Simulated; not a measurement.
**A point defect in ZnO**

These are results of an electronic-structure code, DFT PBE, scalar-relativistic, plane waves, PAW, not measurements. Settings: 420 eV cutoff, 2×2×2 k-mesh, shifted by half a step, Gaussian smearing of 0.01 eV, collinear spin.

Host crystal, relaxed:

```
CELL_PARAMETERS angstrom
3.27939 0.00000 0.00000
-1.63970 2.84004 0.00000
0.00000 0.00000 5.29323
ATOMIC_POSITIONS crystal
Zn 0.66667 0.33333 0.50060
Zn 0.33333 0.66667 0.00060
O 0.66667 0.33333 0.87971
O 0.33333 0.66667 0.37971
```

Supercell of 48 atoms, rows in host cell vectors: 0 2 1; -2 -2 1; 2 0 1. Atoms relax at the host's cell, keeping the symmetry that the supercell leaves at the site. The cell is small, so energies carry finite-size errors of tenths of an eV. The host's Kohn–Sham gap is 0.74 eV. Atoms are taken from and returned to the elements' standard states. Charged cells are corrected for image charges with the computed static dielectric tensor (mean 10.9) and aligned with the host's potential at far atoms (alignment terms reach 0.08 eV). No band-filling term is added, and the Fermi level counts from the host's valence band top.

Starting moments were lost in some runs.

The defect is a foreign atom on a Zn site at (0.667, 0.333, 0.501) of the host cell.

```json
{"charge": "+1", "E_f at the valence band top (eV)": "2.51", "over the neutral state (eV)": "-0.11", "moment (μB)": "2.00", "largest move (Å)": "0.04", "atoms near the site": "4 O at 1.97 Å"}
{"charge": "0", "E_f at the valence band top (eV)": "2.62", "over the neutral state (eV)": "0.00", "moment (μB)": "1.00", "largest move (Å)": "0.05", "atoms near the site": "3 O at 2.00 Å, 1 O at 2.04 Å"}
{"charge": "-1", "E_f at the valence band top (eV)": "3.89", "over the neutral state (eV)": "1.27", "moment (μB)": "0.00", "largest move (Å)": "0.16", "atoms near the site": "1 O at 2.00 Å, 3 O at 2.11 Å"}
```

Among the charges computed the stable one is +1 at the valence band top, changing to 0 at 0.11 eV. In charge -1 the extra carrier would gain by moving to a band edge of the host, so it isn't bound in the gap.

Which element is it? Judge by the nearest distance in charge 0 and covalent radii.
A. V
B. Be
C. Cu
D. Nb
E. Si

C. The nearest neighbour is O at 2.00 Å, and the summed covalent radii with O are 1.62 Å for Be, 1.98 Å for Cu, 2.30 Å for Nb, 1.77 Å for Si, 2.19 Å for V, so Cu fits best. Bonds can miss such sums by a tenth of an ångström or more.

Cost: 7 of the runs behind this took 5.4 s to 6.1 min of wall time each (median 39 s), on 1 to 4 threads of Arm Neoverse V1 or Arm Neoverse V2 (where recorded). For example: PBE single point, 22 s on 4 threads; PBE relaxation (3 runs), 4.1 to 6.1 min each on 4 threads. Launch command of the longest: `dft run input.yaml --threads 4 --pin off --max-ram 6144MiB --backend cpu --events-out ev --progress --plain --runs-dir out`. This isn't a like-for-like benchmark. Some machines were shared, so the times are rough. The program was a development build.
